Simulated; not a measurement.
**ZnNi under pressure: fit and missing row**

ZnNi, P4/mmm, a = 2.669 Å, c = 3.221 Å. The structure is a COD entry; whether it is the stable form wasn't checked. The program: PBEsol, PAW, 420 eV, Γ-centred 16×16×14 mesh on 2 atoms, Gaussian smearing 0.10 eV; no spin polarisation. Cell and atoms are relaxed at each pressure, and no other structure is tried, so the rows at high pressure may lie past a change of phase.

```tsv
V (Å³/atom)	P (GPa)
?	40.00
10.452	20.00
10.894	10.00
11.156	5.05
11.337	2.01
11.468	-0.03
11.603	-1.99
```

Take V0 = 11.468 Å³/atom, count pressures from its P0 = -0.03 GPa, fit the third-order Birch–Murnaghan form to the other rows, and predict the missing volume.

With the Eulerian strain f = ½[(V0/V)^(2/3) − 1] and y = (P − P0)/[3f(1 + 2f)^(5/2)], the form is the line y = B0 + 1.5 B0 (B0′ − 4) f. Rows (f, y): 0.03190, 179.3; 0.01741, 176.3; 0.00928, 174.3; 0.00384, 173.7; -0.00389, 171.3. Means f = 0.01171, y = 174.98; Σ(Δf)² = 0.0007513, ΣΔfΔy = 0.1639; the slope is their ratio. y = 172.4 + 218.1 f GPa, so B0 = 172.4 GPa and B0′ = 4 + 2 × (218.1)/(3 × 172.4) = 4.84. P = 40.00 GPa is met at f = 0.05557 (y = 184.52), so V = V0 (1 + 2f)^(−3/2) = 9.791 Å³/atom. The run gave 9.789 Å³/atom, so the fit is 0.002 Å³/atom too high, a small miss on the scale of the series. The form still works here, 91 % of the fitted range beyond its end.

Run times: 7 of the runs behind this (inputs of 2 atoms) needed 28 to 35 s of wall time each (median 34 s), on one thread of Arm Neoverse V2. For example: PBEsol cell relaxation, 35 s. Launch command: `dft run input.yaml --threads 1 --pin off --max-ram 2560MiB --backend cpu --events-out ev --progress --plain --runs-dir out`. The hosts were shared with other jobs. The program was a development build.
